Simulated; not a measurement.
NbAs: the effect of functional

The system is NbAs.

```xyz
4
Lattice="-1.7143 1.7143 5.8008 1.7143 -1.7143 5.8008 1.7143 1.7143 -5.8008" Properties=species:S:1:pos:R:3 pbc="T T T"
Nb    0.0000    1.7143    0.0000
Nb    0.0000    0.0000    8.7012
As    0.0000    1.7143    4.8263
As    0.0000    0.0000    1.9259
```

The cell isn't the ideal one: volume scaled by 0.98.

Alike in all runs:

```yaml
Program: an electronic-structure code
Task: single point
Potentials_or_basis: all-electron LAPW, scalar-relativistic
Basis_error_allowed: 0.002 eV/atom
k_mesh: 11 × 11 × 11
Occupations: fermi-dirac, width 0.05 eV
Spin: no spin polarisation
```

```tsv
functional	cutoff	pressure (GPa)	largest force (eV/Å)
LDA	250 eV (chosen from the basis error)	-2.1	0.30
PBEsol	251 eV (chosen from the basis error)	?	?
r2SCAN	251 eV (chosen from the basis error)	5.7	0.31
```

Question: What does the run with functional PBEsol give?

Answer: Pressure 1.2 GPa; largest force 0.31 eV/Å.

Wall times with 4 atoms in the input: PBEsol single point, 2.6 min; LDA single point, 2.6 min; r2SCAN single point, 3 min. They ran on 2 threads of Arm Neoverse V1. This isn't a like-for-like benchmark. The hosts were shared with other jobs. The program was a development build.
